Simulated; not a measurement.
Runs of the program on TePtSe. The structure is trigonal, space group P3m1 (No. 156). The conventional cell has a = 3.908 Å, b = 3.908 Å, c = 5.342 Å, α = 90.00°, β = 90.00°, γ = 120.00°. Around Pt (site symmetry 3m) lie 3 Se at 2.59 Å and 3 Te at 2.65 Å. Around Te (site symmetry 3m) lie 3 Pt at 2.65 Å. Around Se (site symmetry 3m) lie 3 Pt at 2.59 Å. The cell comes from a database or a generator and needn't be the stable form of this composition.

```csv
task,level,potentials or basis,cutoff (eV),basis error allowed,pressure (GPa),V0 of scaled cells (Å³/atom),B0 (GPa),largest force (eV/Å)
band structure,PBEsol,"all-electron LAPW, scalar-relativistic",273,0.002 eV/atom,-2.4,-,-,0.11
single point,PBEsol,"all-electron LAPW, scalar-relativistic",295,0.001 eV/atom,-2.4,-,-,0.11
equation of state,r2SCAN,"all-electron LAPW, scalar-relativistic",-,0.002 eV/atom,-,23.57,109,-
band structure,r2SCAN,"all-electron LAPW, scalar-relativistic",273,0.002 eV/atom,0.1,-,-,(a)
band structure,PBEsol,"all-electron LAPW, inner shells corrected to Dirac's equation",273,0.002 eV/atom,-2.4,-,-,0.10
equation of state,LDA,"all-electron LAPW, scalar-relativistic",-,0.002 eV/atom,-,(b),122,-
band structure,LDA,"all-electron LAPW, scalar-relativistic",273,0.002 eV/atom,-4.5,-,-,0.23
equation of state,PBEsol,"all-electron LAPW, scalar-relativistic",-,0.001 eV/atom,-,23.03,114,-
```

Alike in all rows: no spin polarisation; cell as given; k mesh 8 × 8 × 5; smearing fermi-dirac 0.05 eV.

Task: Fill in the values left out.

Result: (a) 0.02; (b) 22.60.

Caveats: the cell was scaled at fixed shape and fractional positions, which overstates the stiffness of a crystal with free parameters, most of all of layers and chains (some runs).

Not every run made on this cell is shown here.

Wall times with 3 atoms in the input: LDA band structure, 36 s; PBEsol single point, 40 s; PBEsol band structure (2 runs), 36 to 44 s each; r2SCAN band structure, 42 s; LDA equation of state, 3.3 min; PBEsol equation of state, 4.5 min; r2SCAN equation of state, 4.5 min. They ran on 2 threads of various Arm Neoverse and Intel Xeon processors. This isn't a like-for-like benchmark. The hosts were shared, so the times are rough. The program was a development build.
